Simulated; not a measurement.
A crystal relaxed with r2SCAN+rVV10 in a PAW code has space group R-3m:H (No. 166) and a = 13.025 Å, c = 8.589 Å.

```tsv
atom	site	x	y	z
Pt	18h	0.0854	0.1708	0.8385
Xx	18f	0.9161	0.5828	0.3333
Xx	18h	0.0839	0.9161	0.3140
```

With r2SCAN the valence top lies at Γ and the conduction bottom at T, 1.85 eV higher; the smallest vertical gap, at T, is 1.91 eV. HSE06 gives an indirect gap of 3.01 eV, from Γ to T; the least direct gap is 3.03 eV at T. A second conduction valley, at Γ, lies only 35 meV higher, so their order isn't settled. The PBE gap is indirect, 1.54 eV (Γ to T), below the direct gap of 1.62 eV at T. Meshes: r2SCAN 4×4×4, HSE06 2×2×2, PBE 4×4×4. r2SCAN's ε∞ is 4.7 along x and y, 4.2 along z.

Problem. Which element is Xx?
A. H
B. I
C. Br
D. Cl

Solution. D. Xx is Cl: PtCl2 (R-3m) from a database structure. Around Pt lie 4 Cl at 2.31–2.32 Å; around Cl lie 2 Pt at 2.31 Å; around Cl lie 2 Pt at 2.32 Å.

No spin polarisation and no zero-point or thermal motion.

Spin-orbit coupling is left out, which matters wherever the heavy atoms make up the band edges.

The meshes of the hybrids are coarse, so their gaps aren't converged to the digits shown.

For a response run the program warns that the ground state's bands aren't all converged, so ε∞ carries an extra error.

Run times: 7 timed runs behind this (inputs of 18 atoms) took 3.8 to 97 s of wall time each (median 20 s), on one NVIDIA H100 GPU, with 4 threads of AMD EPYC 7R13 (Zen 3). Of these: r2SCAN single point, 3.8 s; PBE band structure, 4.2 s; r2SCAN+rVV10 relaxation, 20 s; HSE06 single point, 27 s. This isn't a like-for-like benchmark. The hosts were shared with other jobs. The program was a development build.
